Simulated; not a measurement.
**CuNi: course of a relaxation**

Theory: DFT PBE, scalar-relativistic, plane waves, PAW. Run with 420 eV cutoff, 21×21×21 k-mesh, Gaussian smearing of 0.10 eV, no spin polarisation.

What was changed: relaxed at 3 GPa.

Command:

```bash
dft run input.yaml --threads 1 --pin off --max-ram 1331MiB --backend cpu --events-out ev --progress --plain --runs-dir out
```

Input:

```yaml
crystal:
  lattice:
    - [1.244791947, 0.7186809657, 4.0971436816]
    - [-1.244791947, 0.7186809657, 4.0971436816]
    - [0.0, -1.4373619314, 4.0971436816]
  atoms:
    - { symbol: Cu, position: [0.0, 0.0, 0.0] }
    - { symbol: Ni, position: [0.5, 0.5, 0.5] }
basis:
  ecutwfc: 420
kpoints:
  mp_grid: { grid: [21, 21, 21] }
hamiltonian:
  xc: pbe
scf:
  occupations: { method: gaussian, width: 0.1 }
output:
  forces: true
  stress: true
  eigenvalues: true
relax:
  adjacent_minimum: "off"
  f_tol: 0.008
  max_steps: 50
  cell: { stress_tol: 0.08, p_target: 3.0 }
```

F is the free energy. Steps run on the plane waves of an earlier cell, but the last one, and at times one on the way, on a freshly chosen basis, so a repeated geometry can differ a little in energy. The relaxation lowers the enthalpy F + PV at the target pressure, so F itself can rise.

Steps:

```tsv
step	F − F(1) (eV)	largest force component (eV/Å)	V (Å³/atom)	P (GPa)
1	0.0000	0.000	10.996	5.24
2	-0.0037	0.000	11.060	4.10
3	-0.0064	0.000	11.124	3.02
4	-0.0066	0.000	11.124	3.01
```

Relaxed structure:

```yaml
crystal:
  lattice:
    - [1.24973, 0.72153, 4.11212]
    - [-1.24973, 0.72153, 4.11212]
    - [0.00000, -1.44306, 4.11212]
  atoms:
    - { symbol: Cu, position: [0.00000, 0.00000, 0.00000] }
    - { symbol: Ni, position: [0.50000, 0.50000, 0.50000] }
```

It takes space group R-3m (No. 166, trigonal). Conventional cell: a = 2.499 Å, b = 2.499 Å, c = 12.336 Å, α = 90.00°, β = 90.00°, γ = 120.00°. Cu (site symmetry -3m) has 6 Cu at 2.50 Å and 6 Ni at 2.51 Å as nearest neighbours. Around Ni (site symmetry -3m) lie 6 Ni at 2.50 Å and 6 Cu at 2.51 Å.

The run converged. The run took roughly 2.2 core-minutes.